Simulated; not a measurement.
# Cl: the effect of functional

Crystal: Cl.

```xyz
4
Lattice="3.1450 -2.2500 0.0000 3.1450 2.2500 0.0000 0.0000 0.0000 8.2100" Properties=species:S:1:pos:R:3 pbc="T T T"
Cl    3.1450    0.5850    3.2840
Cl    3.1450    1.6650    7.3890
Cl    3.1450   -0.5850    4.9260
Cl    3.1450   -1.6650    0.8210
```

Alike in all runs:

```yaml
Program: an electronic-structure code
Task: band structure
Potentials_or_basis: all-electron LAPW, scalar-relativistic
Basis_error_allowed: 0.002 eV/atom
k_mesh: 7 × 7 × 4
Occupations: fermi-dirac, width 0.05 eV
Spin: no spin polarisation
```

| functional | cutoff | gap on the mesh (eV) | pressure (GPa) | largest force (eV/Å) |
| --- | --- | --- | --- | --- |
| PBEsol | 282 eV (chosen from the basis error) | ? | ? | ? |
| LDA | 283 eV (chosen from the basis error) | 2.34 | -2.4 | 0.19 |
| r2SCAN | 282 eV (chosen from the basis error) | 2.88 | -0.7 | 0.20 |

Q: What does the run with functional PBEsol give?

A: gap on the mesh 2.44 eV; pressure -0.9 GPa; largest force 0.17 eV/Å.

Runs at the PBE level aren't shown here.

Wall-clock times with 4 atoms in the input: LDA band structure, 35 s; PBEsol band structure, 46 s; r2SCAN band structure, 47 s. They ran on 2 threads of AMD EPYC 7R43 (Zen 3). The times give a sense of scale, and aren't a controlled comparison. The hosts were shared with other jobs. The program was a development build.
